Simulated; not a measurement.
BeI2 (started from an entry of an open crystallographic database) at its r2SCAN+rVV10 geometry, run at 4 levels of theory. Calculated for a static, non-magnetic cell.

The LDA input:
```yaml
crystal:
  lattice:
    - [-2.9953022599, 5.6646176198, 3.0020614346]
    - [2.9953022599, -5.6646176198, 3.0020614346]
    - [2.9953022599, 5.6646176198, -3.0020614346]
  atoms:
    - { symbol: Be, position: [0.25, 0.25, 0.0] }
    - { symbol: Be, position: [0.75, 0.75, 0.0] }
    - { symbol: I, position: [0.1186074395, 0.2239370614, 0.3425445009] }
    - { symbol: I, position: [0.8813925605, 0.7760629386, 0.6574554991] }
    - { symbol: I, position: [0.3813925605, 0.7239370614, 0.1053296219] }
    - { symbol: I, position: [0.6186074395, 0.2760629386, 0.8946703781] }
kpoints:
  mp_grid: { grid: [6, 6, 6] }
  band_path:
    path:
      - [0.0, 0.0, 0.0]
      - [0.5, -0.5, 0.5]
      - [0.3199004738, -0.3199004738, 0.6800995262]
      - [-0.3199004738, 0.3199004738, 0.3199004738]
      - [0.3202163034, 0.3202163034, -0.3202163034]
      - [0.6797836966, -0.3202163034, 0.3202163034]
      - [0.0, 0.5, 0.0]
      - [0.25, 0.25, 0.25]
      - [0.5, 0.0, 0.0]
      - [0.28125, -0.28125, -0.28125]
      - [0.4375, 0.4375, -0.4375]
    npoints: 1
hamiltonian:
  xc: lda
scf:
  occupations: { method: fixed }
  n_extra_bands: 5
output:
  forces: true
  stress: true
  eigenvalues: true
  write_density: true
  write_potential: true
  elf: true
  volumetric_format: npy
```

Main results, then, where recorded, the levels near the gap in eV from the Fermi energy (columns number the bands from 0), one row a point of the path (Γ, X, F₀, Σ₀, Λ₀, G₀, R, W, S, Σ₀–Γ (0.12), G₀–X (0.65)):
```
Crystal: 6 atoms, lattice volume = 203.747 Å³
Symmetry: 8 space group operations
Space group: Ibam (ITA 72)
```
```
Basis set: ecut = 420 eV, 4003 PW (Γ)
k-points: 46 of 216
SCF converged after 6 iterations
Free energy (F): -29603.015894 eV
Fermi energy:    3.553194 eV
--- Forces (eV/Å), atoms counted from 1 ---
  atom   1  Be      0.00000      0.00000      0.00000
  atom   2  Be      0.00000      0.00000      0.00000
  atom   3  I     -0.20464    -0.18641      0.00000
  atom   4  I       0.20464      0.18641      0.00000
  atom   5  I     -0.20464      0.18641      0.00000
  atom   6  I       0.20464    -0.18641      0.00000
--- Stress (GPa, compression-positive) ---
       -1.372294       0.000000       0.000000
        0.000000      -1.418026       0.000000
        0.000000       0.000000      -1.557657
  P = ⅓ Tr σ = -1.4493 GPa (-14.493 kbar)
```
```tsv
band_33	band_34	band_35	band_36	band_37	band_38
-0.303	-0.032	-0.005	3.882	4.442	4.610
-0.726	-0.512	-0.319	3.786	4.148	4.559
-0.835	-0.385	-0.018	4.420	4.548	5.383
-0.835	-0.385	-0.018	4.420	4.548	5.383
-0.799	-0.495	-0.213	3.982	5.035	5.213
-0.799	-0.495	-0.213	3.982	5.035	5.213
-0.472	-0.253	-0.253	4.382	4.382	5.295
-0.484	-0.382	-0.382	4.541	4.541	5.120
-0.901	-0.259	-0.259	4.552	4.552	5.859
-0.808	-0.446	0.006	4.654	4.756	5.535
-0.718	-0.497	-0.401	3.745	4.267	4.812
```

LDA gives an indirect gap of 3.74 eV, from Σ₀–Γ (0.12 of the way from Σ₀) to G₀–X (0.65 of the way from G₀); the least direct gap is 3.89 eV at Γ.

Task: In the first input these blocks are replaced (the band path and keys that only write files left aside):
```yaml
hamiltonian:
  xc: pbe
scf:
  occupations: { method: fixed }
  n_extra_bands: 10
magnetization:
  noncollinear: true
  spin_orbit: true
```
What comes out?

Result:
```
Basis set: ecut = 420 eV, 4003 PW (Γ)
k-points: 46 of 216
SCF converged after 9 iterations
Free energy (F): -30252.637771 eV
Fermi energy:    4.160782 eV
--- Forces (eV/Å), atoms counted from 1 ---
  atom   1  Be      0.00000      0.00000      0.00000
  atom   2  Be      0.00000      0.00000      0.00000
  atom   3  I     -0.04663    -0.04385      0.00000
  atom   4  I       0.04663      0.04385      0.00000
  atom   5  I     -0.04663      0.04385      0.00000
  atom   6  I       0.04663    -0.04385      0.00000
--- Stress (GPa, compression-positive) ---
        1.029367       0.000000       0.000000
        0.000000       1.018338       0.000000
        0.000000       0.000000       0.963221
  P = ⅓ Tr σ = 1.0036 GPa (10.036 kbar)
```
PBE+SOC gives an indirect gap of 3.46 eV, from Γ to G₀–X (0.65 of the way from G₀); the least direct gap is 3.71 eV at Γ. With the atoms held, the mean pressure is +1.00 GPa (compression positive).

HSE06. Against the first input these blocks differ (the band path and keys that only write files left aside):
```yaml
kpoints:
  mp_grid: { grid: [4, 4, 4] }
hamiltonian:
  xc: hse06
```

```
Basis set: ecut = 420 eV, 4003 PW (Γ)
k-points: 18 of 64
Exchange kernel: α = 0.2500, screened, ω = 0.2079 Å⁻¹, Wigner–Seitz truncation, v(0) = 1046.8162 eV·Å³, q-mesh 4×4×4
hybrid outer 1: dexx = +9.323e-3 eV, tail = 2.69e-5 eV
hybrid outer 2: dexx = +4.627e-7 eV, tail = 1.43e-8 eV, Δε = 3.04e-3 eV, ΔF = 3.47e-4 eV/Å
hybrid SCF converged: 2 outer / 11 inner (+2 warm-up)
Free energy (F): -30259.793070 eV
Fermi energy:    3.135054 eV
--- Forces (eV/Å), atoms counted from 1 ---
  atom   1  Be      0.00000      0.00000      0.00000
  atom   2  Be      0.00000      0.00000      0.00000
  atom   3  I     -0.16181    -0.16121      0.00000
  atom   4  I       0.16181      0.16121      0.00000
  atom   5  I     -0.16181      0.16121      0.00000
  atom   6  I       0.16181    -0.16121      0.00000
--- Stress (GPa, compression-positive) ---
        0.417596       0.000000       0.000000
        0.000000       0.415606       0.000000
        0.000000       0.000000       0.300482
  P = ⅓ Tr σ = 0.3779 GPa (3.779 kbar)
```
```tsv
band_33	band_34	band_35	band_36	band_37	band_38
-0.277	-0.029	0.000	4.986	5.677	5.795
-0.715	-0.538	-0.379	4.802	5.258	5.695
-0.822	-0.423	-0.054	5.480	5.694	6.553
-0.822	-0.423	-0.054	5.480	5.694	6.553
-0.838	-0.531	-0.232	5.073	6.180	6.379
-0.838	-0.531	-0.232	5.073	6.180	6.379
-0.511	-0.292	-0.292	5.495	5.495	6.498
-0.547	-0.408	-0.408	5.647	5.647	6.328
-0.949	-0.281	-0.281	5.679	5.679	7.074
-0.794	-0.490	-0.028	5.730	5.916	6.727
-0.715	-0.527	-0.463	4.778	5.385	5.947
```

The HSE06 gap is indirect, 4.78 eV (Γ to G₀–X (0.65 of the way from G₀)), below the direct gap of 4.99 eV at Γ. The mean stress, +0.4 GPa, is small, and the program warns that its thresholds are loose for a hybrid's stress.

PBE0. Against the first input these blocks differ (the band path and keys that only write files left aside):
```yaml
kpoints:
  mp_grid: { grid: [4, 4, 4] }
hamiltonian:
  xc: pbe0
```

```
Basis set: ecut = 420 eV, 4003 PW (Γ)
k-points: 18 of 64
Exchange kernel: α = 0.2500, full range, Wigner–Seitz truncation, v(0) = 19163.4963 eV·Å³, q-mesh 4×4×4
hybrid outer 1: dexx = +1.373e-2 eV, tail = 4.23e-5 eV
hybrid outer 2: dexx = +1.057e-6 eV, tail = 3.12e-8 eV, Δε = 2.94e-3 eV, ΔF = 8.02e-3 eV/Å
hybrid outer 3: dexx = +5.766e-10 eV, tail = 3.65e-10 eV, Δε = 2.92e-5 eV, ΔF = 2.30e-4 eV/Å
hybrid SCF converged: 3 outer / 13 inner (+2 warm-up)
Free energy (F): -30256.326648 eV
Fermi energy:    2.775538 eV
--- Forces (eV/Å), atoms counted from 1 ---
  atom   1  Be      0.00000      0.00000      0.00000
  atom   2  Be      0.00000      0.00000      0.00000
  atom   3  I     -0.15575    -0.15523      0.00000
  atom   4  I       0.15575      0.15523      0.00000
  atom   5  I     -0.15575      0.15523      0.00000
  atom   6  I       0.15575    -0.15523      0.00000
--- Stress (GPa, compression-positive) ---
        0.398897       0.000000       0.000000
        0.000000       0.394712       0.000000
        0.000000       0.000000       0.289047
  P = ⅓ Tr σ = 0.3609 GPa (3.609 kbar)
```
```tsv
band_33	band_34	band_35	band_36	band_37	band_38
-0.277	-0.030	0.000	5.683	6.398	6.476
-0.725	-0.553	-0.397	5.517	5.957	6.393
-0.835	-0.433	-0.066	6.201	6.398	7.267
-0.835	-0.433	-0.066	6.201	6.398	7.267
-0.850	-0.549	-0.241	5.782	6.904	7.090
-0.850	-0.549	-0.241	5.782	6.904	7.090
-0.524	-0.303	-0.303	6.207	6.207	7.212
-0.567	-0.419	-0.419	6.365	6.365	7.039
-0.968	-0.294	-0.294	6.396	6.396	7.803
-0.806	-0.501	-0.040	6.453	6.623	7.443
-0.725	-0.542	-0.482	5.489	6.085	6.651
```

PBE0 gives an indirect gap of 5.49 eV, from Γ to G₀–X (0.65 of the way from G₀); the least direct gap is 5.68 eV at Γ. The mean stress, +0.4 GPa, is small, and the program warns that its thresholds are loose for a hybrid's stress.

The hybrids run on coarser meshes, which limits their stresses and small splittings of levels.

Totals of different functionals, or with and without spin-orbit coupling, can't be compared.

Only the levels marked +SOC include spin-orbit coupling.

Cost: 7 timed runs behind this (inputs of 6 atoms) needed 13 s to 2.6 min of wall time each (median 82 s), on 2 threads of AMD EPYC 7R13 (Zen 3), plus one NVIDIA H100 GPU for 3 of the runs. Of these: LDA single point, 13 s on 2 threads; PBE band structure, 18 s on 2 threads; HSE06 single point, 1.7 min on one NVIDIA H100 GPU, with 2 threads; r2SCAN+rVV10 relaxation, 2.3 min on 2 threads; PBE0 single point, 2.6 min on one NVIDIA H100 GPU, with 2 threads. Each time covers all that its run computed. The hosts were shared, and the program was a development build.
